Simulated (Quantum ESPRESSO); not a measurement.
# SiO2 (P4_2/mnm) in Quantum ESPRESSO: further runs, part 3 of 4

Quantum ESPRESSO 7.5. The steps go on from the part before.

**5. Phonons, PBE, target pressure 8 GPa, at which the enthalpy is minimised**

pw.in reads:

```
&CONTROL
  calculation = 'scf'
  prefix = 'pwscf'
  outdir = './tmp'
  pseudo_dir = './pseudo'
  tprnfor = .true.
  tstress = .true.
  disk_io = 'low'
/
&SYSTEM
  ibrav = 0
  celldm(1) = 8
  nat = 6
  ntyp = 2
  ecutwfc = 84
  nbnd = 24
  occupations = 'smearing'
  smearing = 'fd'
  degauss = 0.00367493
/
&ELECTRONS
  conv_thr = 1.2d-09
  electron_maxstep = 120
  mixing_beta = 0.5
/
ATOMIC_SPECIES
Si    28.0850 Si.upf
O     15.9990 O.upf
CELL_PARAMETERS alat
  0.9999412561570   0.0000000000000   0.0000000000000
  0.0000000000000   0.9999412561570   0.0000000000000
  0.0000000000000   0.0000000000000   0.6362459835061
ATOMIC_POSITIONS crystal
Si     0.0000000000    0.0000000000    0.0000000000
Si     0.5000000000    0.5000000000    0.5000000000
O      0.8068390000    0.1931610000    0.5000000000
O      0.3068390000    0.3068390000    0.0000000000
O      0.1931610000    0.8068390000    0.5000000000
O      0.6931610000    0.6931610000    0.0000000000
K_POINTS automatic
2 2 4 1 1 1
```

relax.in reads:

```
&CONTROL
  calculation = 'vc-relax'
  prefix = 'pwscf'
  outdir = './tmp'
  pseudo_dir = './pseudo'
  tprnfor = .true.
  tstress = .true.
  disk_io = 'low'
  nstep = 40
  forc_conv_thr = 0.0001
  etot_conv_thr = 1d-06
/
&SYSTEM
  ibrav = 0
  celldm(1) = 8
  nat = 6
  ntyp = 2
  ecutwfc = 84
  nbnd = 24
  occupations = 'smearing'
  smearing = 'fd'
  degauss = 0.00367493
/
&ELECTRONS
  conv_thr = 1.2d-09
  electron_maxstep = 120
  mixing_beta = 0.5
/
&IONS
  ion_dynamics = 'bfgs'
/
&CELL
  cell_dynamics = 'bfgs'
  press = 80
  press_conv_thr = 0.2
/
ATOMIC_SPECIES
Si    28.0850 Si.upf
O     15.9990 O.upf
CELL_PARAMETERS alat
  0.9999412561570   0.0000000000000   0.0000000000000
  0.0000000000000   0.9999412561570   0.0000000000000
  0.0000000000000   0.0000000000000   0.6362459835061
ATOMIC_POSITIONS crystal
Si     0.0000000000    0.0000000000    0.0000000000
Si     0.5000000000    0.5000000000    0.5000000000
O      0.8068390000    0.1931610000    0.5000000000
O      0.3068390000    0.3068390000    0.0000000000
O      0.1931610000    0.8068390000    0.5000000000
O      0.6931610000    0.6931610000    0.0000000000
K_POINTS automatic
2 2 4 1 1 1
```

scf2.in reads:

```
&CONTROL
  calculation = 'scf'
  prefix = 'pwscf'
  outdir = './tmp'
  pseudo_dir = './pseudo'
  tprnfor = .true.
  tstress = .true.
  disk_io = 'low'
/
&SYSTEM
  ibrav = 0
  celldm(1) = 8
  nat = 6
  ntyp = 2
  ecutwfc = 84
  nbnd = 24
  occupations = 'fixed'
/
&ELECTRONS
  conv_thr = 1d-13
  electron_maxstep = 120
  mixing_beta = 0.5
  startingpot = 'file'
  startingwfc = 'file'
/
ATOMIC_SPECIES
Si    28.0850 Si.upf
O     15.9990 O.upf
CELL_PARAMETERS alat
  0.9875006012320   0.0000000000000   0.0000000000000
  0.0000000000000   0.9875006012320   0.0000000000000
  0.0000000000000   0.0000000000000   0.6317527796209
ATOMIC_POSITIONS crystal
Si     0.0000000000    0.0000000000    0.0000000000
Si     0.5000000000    0.5000000000    0.5000000000
O      0.8055539867    0.1944460133    0.5000000000
O      0.3055539867    0.3055539867    0.0000000000
O      0.1944460133    0.8055539867    0.5000000000
O      0.6944460133    0.6944460133    0.0000000000
K_POINTS automatic
2 2 4 1 1 1
```

ph.in reads:

```
phonons of SiO2
&INPUTPH
  prefix = 'pwscf'
  outdir = './tmp'
  tr2_ph = 1d-18
  fildyn = 'dyn'
  niter_ph = 90
  alpha_mix(1) = 0.7
  epsil = .true.
/
0.0000000000 0.0000000000 0.0000000000
```

dynmat.in reads:

```
&INPUT
  fildyn = 'dyn'
  asr = 'crystal'
  lperm = .true.
  filout = 'dynmat.disp'
  fileig = 'dynmat.eig'
/
```

dynmat_lo.in reads:

```
&INPUT
  fildyn = 'dyn'
  asr = 'crystal'
  filout = 'dynmat_lo.disp'
  fileig = 'dynmat_lo.eig'
  q(1) = 0
  q(2) = 0
  q(3) = 1
/
```

Potentials or basis: PseudoDojo 0.4.1 SR PBE standard.

Started as:

```console
OMP_NUM_THREADS=1 pw.x -in pw.in > pw.out
OMP_NUM_THREADS=1 pw.x -in relax.in > relax.out
OMP_NUM_THREADS=1 pw.x -in scf2.in > scf2.out
OMP_NUM_THREADS=1 ph.x -in ph.in > ph.out
OMP_NUM_THREADS=1 dynmat.x -in dynmat.in > dynmat.out
OMP_NUM_THREADS=1 dynmat.x -in dynmat_lo.in > dynmat_lo.out
```

pw.out:

```text
This program is part of the open-source Quantum ESPRESSO suite
     for quantum simulation of materials; please cite
[... 9 lines left out ...]
     --------------------
     sticks:   dense  smooth     PW     G-vecs:    dense   smooth      PW
     Sum        1709    1709    481                33889    33889    5039

     Using Slab Decomposition

     bravais-lattice index     =            0
     lattice parameter (alat)  =       8.0000  a.u.
     unit-cell volume          =     325.7197 (a.u.)^3
     number of atoms/cell      =            6
     number of atomic types    =            2
     number of electrons       =        32.00
     number of Kohn-Sham states=           24
     kinetic-energy cutoff     =      84.0000  Ry
     charge density cutoff     =     336.0000  Ry
     scf convergence threshold =      1.2E-09
     mixing beta               =       0.5000
     number of iterations used =            8  plain     mixing
     Exchange-correlation= PBE
                           (   1   4   3   4   0   0   0)

     celldm(1)=   8.000000  celldm(2)=   0.000000  celldm(3)=   0.000000
     celldm(4)=   0.000000  celldm(5)=   0.000000  celldm(6)=   0.000000

     crystal axes: (cart. coord. in units of alat)
               a(1) = (   0.999941   0.000000   0.000000 )
               a(2) = (   0.000000   0.999941   0.000000 )
               a(3) = (   0.000000   0.000000   0.636246 )

[... 50 lines left out ...]

     Initial potential from superposition of free atoms

     starting charge      31.9988, renormalised to      32.0000
     Starting wfcs are   24 randomized atomic wfcs

     Self-consistent Calculation

     iteration #  1     ecut=    84.00 Ry     beta= 0.50
     Davidson diagonalization with overlap
     ethr =  1.00E-02,  avg # of iterations =  3.0

     total energy              =    -149.42949561 Ry
     estimated scf accuracy    <       1.11393972 Ry
[... 57 lines left out ...]
     iteration # 10     ecut=    84.00 Ry     beta= 0.50
     Davidson diagonalization with overlap
     ethr =  2.86E-11,  avg # of iterations =  2.0

     End of self-consistent calculation

          k = 0.2500 0.2500 0.1965 (  4234 PWs)   bands (ev):

   -11.3502  -9.7726  -8.7309  -8.0775   0.4663   2.3602   3.9594   4.6256
     5.2492   5.4393   6.4130   6.4481   6.8520   7.9881   8.5780   9.2783
    16.8376  18.1315  19.2236  20.0089  21.1939  22.0775  22.5885  23.3877

          k = 0.2500 0.2500 0.5894 (  4231 PWs)   bands (ev):

   -10.0796  -9.1656  -8.1446  -8.0784   0.1641   1.2600   2.5482   3.0664
     3.4220   4.9640   5.2476   6.8970   7.0856   7.8245   8.0490   8.6894
    17.6177  18.4611  20.3376  21.6094  22.2361  22.2771  23.0821  23.5511

     the Fermi energy is    15.0757 ev

!    total energy              =    -149.73818893 Ry
     estimated scf accuracy    <          1.7E-11 Ry
     smearing contrib. (-TS)   =      -0.00000000 Ry
     internal energy E=F+TS    =    -149.73818893 Ry

     The total energy is F=E-TS. E is the sum of the following terms:
     one-electron contribution =     -14.91583047 Ry
     hartree contribution      =      32.00651979 Ry
     xc contribution           =     -40.58170575 Ry
     ewald contribution        =    -126.24717250 Ry

     convergence has been achieved in  10 iterations

     Forces acting on atoms (cartesian axes, Ry/au):

     atom    1 type  1   force =     0.00000000    0.00000000    0.00000000
     atom    2 type  1   force =     0.00000000    0.00000000    0.00000000
     atom    3 type  2   force =     0.00014941   -0.00014941    0.00000000
     atom    4 type  2   force =     0.00014941    0.00014941    0.00000000
     atom    5 type  2   force =    -0.00014941    0.00014941    0.00000000
     atom    6 type  2   force =    -0.00014941   -0.00014941    0.00000000

     Total force =     0.000423     Total SCF correction =     0.000009

     Computing stress (Cartesian axis) and pressure

          total   stress  (Ry/bohr**3)                   (kbar)     P=      -11.66
  -0.00006287   0.00000000   0.00000000           -9.25        0.00        0.00
   0.00000000  -0.00006287   0.00000000            0.00       -9.25        0.00
   0.00000000   0.00000000  -0.00011214            0.00        0.00      -16.50

=------------------------------------------------------------------------------=
   JOB DONE.
=------------------------------------------------------------------------------=
```

Run time: 90 s. Hardware: 1 thread of Intel Xeon 6975P-C (Granite Rapids), shared host; peak memory 0.08 GiB.

What came out:

```
Free energy                                             : -2037.2599 eV
Relaxed volume                                          : 7.79 Å³/atom
Relaxed cell                                            : a = 4.181 Å, b = 4.181 Å, c = 2.674 Å, α = 90.00°, β = 90.00°, γ = 90.00°
Space group after relaxing (to 0.05 Å)                  : P4_2/mnm (No. 136)
Pressure after relaxing                                 : 8.0 GPa
Electronic dielectric tensor (diagonal)                 : 3.31, 3.31, 3.44
Born charges (mean of the diagonal)                     : Si +3.89; O -1.92 e
Highest phonon frequency at Γ, LO-TO splitting left out : 943 cm⁻¹
Most unstable mode                                      : 22i cm⁻¹
Static dielectric tensor (diagonal)                     : 11.17, 11.17, 8.79
```

Step by step:
```
step  energy change (eV)  largest force (eV/Å)  pressure (GPa)  volume (Å³)
   1              0.0000                0.0054           -1.17        48.27
   2              0.0867                0.3282           14.23        46.05
   3              0.0274                0.0898            7.73        46.85
   4              0.0292                0.0399            7.84        46.79
   5              0.0317                0.0004            8.01        46.74
   6              0.0316                0.0004            8.00        46.74
```

Final structure:
```yaml
crystal:
  lattice:
    - [4.18050, 0.00000, 0.00000]
    - [0.00000, 4.18050, 0.00000]
    - [0.00000, 0.00000, 2.67447]
  atoms:
    - { symbol: Si, position: [0.00000, 0.00000, 0.00000] }
    - { symbol: Si, position: [0.50000, 0.50000, 0.50000] }
    - { symbol: O, position: [0.80555, 0.19445, 0.50000] }
    - { symbol: O, position: [0.30555, 0.30555, 0.00000] }
    - { symbol: O, position: [0.19445, 0.80555, 0.50000] }
    - { symbol: O, position: [0.69445, 0.69445, 0.00000] }
```

Phonon frequencies in cm⁻¹ (negative: imaginary):
```tsv
q point	frequencies
(0.000, 0.000, 0.000)	-22 -22 37 210 381 459 459 581 581 585 585 593 653 747 759 819 819 943
```

Electronic dielectric tensor:
```
3.31 0.00 0.00
0.00 3.31 0.00
0.00 0.00 3.44
```

Born effective charge tensors (e):
atom 1, Si
```
3.81 0.37 0.00
0.37 3.81 0.00
0.00 0.00 4.06
```
atom 2, Si
```
 3.81 -0.37  0.00
-0.37  3.81  0.00
 0.00  0.00  4.06
```
atom 3, O
```
-1.89  0.57  0.00
 0.57 -1.89  0.00
 0.00  0.00 -1.98
```
atom 4, O
```
-1.89 -0.57  0.00
-0.57 -1.89  0.00
 0.00  0.00 -1.98
```
atom 5, O
```
-1.89  0.57  0.00
 0.57 -1.89  0.00
 0.00  0.00 -1.98
```
atom 6, O
```
-1.89 -0.57  0.00
-0.57 -1.89  0.00
 0.00  0.00 -1.98
```

Optical modes at Γ, degenerate ones joined, polar ones without the macroscopic field:
```tsv
cm⁻¹	components	symmetry	active in	IR intensity, summed ((D/Å)²/amu)
210	1	B1g	Raman	0.00
381	1	B1u	silent	0.00
459	2	Eu	IR	58.88
581	2	Eu	IR	9.24
585	2	Eg	Raman	0.00
593	1	A2g	silent	0.00
652	1	A2u	IR	49.96
747	1	A1g	Raman	0.00
759	1	B1u	silent	0.00
819	2	Eu	IR	25.24
943	1	B2g	Raman	0.00
```

Zone-centre frequencies without and with the macroscopic field along z (cm⁻¹):
|  | optical modes in rising order |
| --- | --- |
| without | 210 381 459 459 581 581 585 585 593 652 747 759 819 819 943 |
| with the field | 210 381 459 459 581 581 585 585 593 747 759 819 819 943 1043 |

Static dielectric tensor, electrons and zone-centre modes:
```
11.17  0.00  0.00
 0.00 11.17  0.00
 0.00  0.00  8.79
```

Caveat: the k mesh is coarse (spacing up to 0.74 Å⁻¹), so the values aren't converged; the mesh is thin for the dielectric tensor, Born charges and intensities, which usually come out too large; the cell is more than 3 GPa from zero pressure, which shifts response properties; before the sum rule the acoustic modes lie tens of cm⁻¹ from zero, a sign that the density grid also shifts the optical modes; the Born charges break their sum rule by 0.10 e, a sign of too thin a mesh.

(Part 3 of 4 ends here.)
